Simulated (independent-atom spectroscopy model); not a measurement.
X-ray fluorescence of Sr₂CuMoO₆

Material: Sr₂CuMoO₆, density 5.585 g/cm³ (from a DFT-relaxed cell). Simulated primary fluorescence of a thick homogeneous sample (Sherman equation, xraylib cascade cross sections); no secondary enhancement or detector response. Only a fixed set of main lines is modelled (Kα, Kβ; from Sc Lℓ, Lη, Lα, Lβ1-4,6,15, Lγ1-3; from Gd Mα and Mβ, which are rough), and Siegbahn partners within 80 eV are merged at their weighted mean. Lines under 1 keV or 0.3 % are left out.

Conditions: 17.479 keV photons, incidence 45°, take-off 45° from the surface.

| energy (keV) | assignment | relative intensity | depth (μm) |
| --- | --- | --- | --- |
| 8.041 | Cu Kα1,2 | 7.8 | 9.1 |
| 8.905 | Cu Kβ1,3 | 1.2 | 11 |
| 14.142 | Sr Kα1,2 | 100.0 | 16 |
| 15.832 | Sr Kβ1,3 | 17.6 | 18 |
| 16.085 | Sr Kβ2 | 2.3 | 18 |

The depth is the 1/e sampling depth of each line in this geometry.

No peak is listed for Mo, O: its lines are not excited, lie outside the range or fall under the cut.
